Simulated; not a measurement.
Start of a relaxation, clean slab, lower half held (HfN, Fm-3m (No. 225), (1 1 1) face):

```yaml
crystal:
  lattice:
    - [3.18308, 0.00000, 0.00000]
    - [-1.59154, 2.75663, 0.00000]
    - [0.00000, 0.00000, 24.79692]
  atoms:
    - { symbol: N, position: [0.33333, 0.66667, 0.34278] }
    - { symbol: Hf, position: [0.66667, 0.33333, 0.39519] }
    - { symbol: N, position: [0.00000, 0.00000, 0.44759] }
    - { symbol: Hf, position: [0.33333, 0.66667, 0.50000] }
    - { symbol: N, position: [0.66667, 0.33333, 0.55241] }
    - { symbol: Hf, position: [0.00000, 0.00000, 0.60481] }
    - { symbol: N, position: [0.33333, 0.66667, 0.65722] }
```

The calculation used DFT PBEsol, scalar-relativistic, plane waves, PAW. Plane waves to 420 eV, a k mesh through Γ of 9×9×1 on the computed 7-atom cell and Gaussian smearing (0.10 eV); no spin polarisation. The cell repeats along c with a dipole correction in the vacuum.

Atoms 1, 2, 3 (counted from 1) are held. The cell is fixed. Force threshold 0.03 eV/Å.

Q: Where does it end?

A: The energy falls by 1.834 eV in 7 steps, to:

```yaml
crystal:
  lattice:
    - [3.18308, 0.00000, 0.00000]
    - [-1.59154, 2.75663, 0.00000]
    - [0.00000, 0.00000, 24.79692]
  atoms:
    - { symbol: N, position: [0.33333, 0.66667, 0.34278] }
    - { symbol: Hf, position: [0.66667, 0.33333, 0.39519] }
    - { symbol: N, position: [0.00000, 0.00000, 0.44759] }
    - { symbol: Hf, position: [0.33333, 0.66667, 0.50060] }
    - { symbol: N, position: [0.66667, 0.33333, 0.54856] }
    - { symbol: Hf, position: [0.00000, 0.00000, 0.61445] }
    - { symbol: N, position: [0.33333, 0.66667, 0.64628] }
```

Spin–orbit coupling is left out, which can shift energies with elements as heavy as these.

Wall time of the runs: PBEsol cell relaxation (2 atoms), 10 s on 2 threads of Intel Xeon Platinum 8488C (Sapphire Rapids); PBEsol relaxation (7 atoms), 36 s on 2 threads of Intel Xeon 6975P-C (Granite Rapids). Launch command: `dft run input.yaml --threads 2 --pin off --max-ram 5120MiB --backend cpu --events-out ev --progress --plain --runs-dir out`. The times give a sense of scale, and aren't a controlled comparison. The hosts were shared, and the program was a development build.
